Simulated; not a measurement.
Input and command of a calculation (plane waves; scalar-relativistic PAW potentials unless the input names others):

```yaml
crystal:
  lattice:
    - [-3.1604388703, 0.0, 0.0]
    - [0.0, -3.1604388703, 0.0]
    - [-0.9481316611, 0.0, 9.4813166109]
  atoms:
    - { symbol: Mo, position: [0.475005, 0.5, 0.0833166667] }
    - { symbol: Mo, position: [-0.274995, 0.0, 0.91665] }
    - { symbol: Mo, position: [0.375005, 0.5, 0.41665] }
    - { symbol: Mo, position: [-0.074995, 0.0, 0.2499833333] }
    - { symbol: Mo, position: [0.275005, 0.5, 0.7499833333] }
    - { symbol: Mo, position: [-0.174995, 0.0, 0.5833166667] }
basis:
  ecutwfc: 420
kpoints:
  mp_grid: { grid: [19, 19, 7] }
hamiltonian:
  xc: pbe
scf:
  occupations: { method: fixed }
  max_iter: 50
output:
  forces: true
  eigenvalues: true
  stress: true
```

```bash
dft run input.yaml --threads 2 --pin off --max-ram 5120MiB --backend cpu --events-out ev --progress --plain --runs-dir out
```

Abridged log:
```
Basis set: ecut = 420 eV, 1861 PW (Γ), exchange–correlation on 48×48×128 points (8 copies of the dense FFT grid, shifted against one another)
Bands: 51, of which v1, the nominal top of the filled ones, is band 42 counted from 1 (41 counted from 0)
Symmetry: 4 space group operations
k-points: 670 of 2527
SCF iter   1: F=—  HF=-29734.366058 eV  |F-HF|=—  |Δ(HF+E_count)|=         —  Δρ=8.69e-3  dr2=3.29e-1  ethr=1.77e-3  ⟨swp⟩=4.1  Hψ=102218  notcnv=0  defer=2858
SCF iter   2: F=—  HF=-29734.350884 eV  |F-HF|=—  |Δ(HF+E_count)|=   1.52e-2  Δρ=4.51e-3  dr2=1.50e-2  ethr=3.92e-4  ⟨swp⟩=1.0  Hψ=39569  notcnv=0  defer=2834
SCF iter   3: F=—  HF=-29734.348984 eV  |F-HF|=—  |Δ(HF+E_count)|=   1.90e-3  Δρ=2.44e-3  dr2=6.33e-3  ethr=1.79e-5  ⟨swp⟩=2.0  Hψ=38804  notcnv=0  defer=4689
SCF iter   4: F=—  HF=-29734.348390 eV  |F-HF|=—  |Δ(HF+E_count)|=   5.94e-4  Δρ=9.14e-4  dr2=1.84e-3  ethr=7.53e-6  ⟨swp⟩=2.0  Hψ=43100  notcnv=0  defer=4690
SCF iter   5: F=—  HF=-29734.348215 eV  |F-HF|=—  |Δ(HF+E_count)|=   1.75e-4  Δρ=2.59e-4  dr2=4.19e-5  ethr=2.19e-6  ⟨swp⟩=2.0  Hψ=40840  notcnv=0  defer=2295
SCF iter   6: F=—  HF=-29734.348213 eV  |F-HF|=—  |Δ(HF+E_count)|=   2.11e-6  Δρ=4.52e-5  dr2=2.61e-6  ethr=4.99e-8  ⟨swp⟩=2.0  Hψ=44735  notcnv=0  defer=2120
SCF iter   7: F=—  HF=-29734.348213 eV  |F-HF|=—  |Δ(HF+E_count)|=   6.21e-8  Δρ=8.72e-6  dr2=1.09e-7  ethr=3.11e-9  ⟨swp⟩=2.1  Hψ=37960  notcnv=0  defer=2120
SCF iter   8: F=-29734.348213 eV  HF=-29734.348213 eV  |F-HF|=1.26e-9  |Δ(HF+E_count)|=   1.09e-9  Δρ=1.83e-6  dr2=3.36e-9  ethr=1.19e-10  ⟨swp⟩=9.4  Hψ=131352  notcnv=0
SCF 1 converged in 8 iterations: F = -29734.348213 eV  dr2 = 3.36e-9
SCF converged after 8 iterations
Free energy (F): -29734.348213 eV
Harris-Foulkes:  -29734.348213 eV  (|F-HF|=1.26e-9)
Internal energy: -29734.348213 eV  (E = F + TS)
E sigma→0 (E₀):  -29734.348213 eV
Fermi energy:    22.080678 eV
--- Forces (eV/Å), atoms counted from 1 ---
  atom   1  Mo     2.89614904     0.00000000     3.28702964
  atom   2  Mo    -2.89614904     0.00000000    -3.28702964
  atom   3  Mo    -0.11023377     0.00000000     0.03833572
  atom   4  Mo     0.31081622     0.00000000     0.37907163
  atom   5  Mo    -0.31081622     0.00000000    -0.37907163
  atom   6  Mo     0.11023377     0.00000000    -0.03833572
--- Stress (GPa, compression-positive) ---
        3.363889       0.000000       9.097367
        0.000000      11.987381       0.000000
        9.097367       0.000000       9.426447
  P = ⅓ Tr σ = 8.2592 GPa (82.592 kbar)
```

Q: What should be changed?

A: The fault is fixed occupations on a metal: they fill the same number of bands at every k-point, while the true filling differs from point to point (scf.occupations: {"method": "gaussian", "width": 0.15} → {"method": "fixed"}, the first being the value of the sound run). Setting it back cures it. The run converged all the same, with an energy at zero smearing 30.46 meV/atom above the reference's, pressure 8.26 GPa, largest force 4.381 eV/Å, no gap on the mesh, so convergence alone doesn't show that an input is right. A reference run from the same start on usual settings converged with pressure 7.22 GPa, largest force 4.141 eV/Å, no gap on the mesh.

The run took 92 s on 2 threads of Arm Neoverse V1 (shared host), peak memory 1.9 GiB.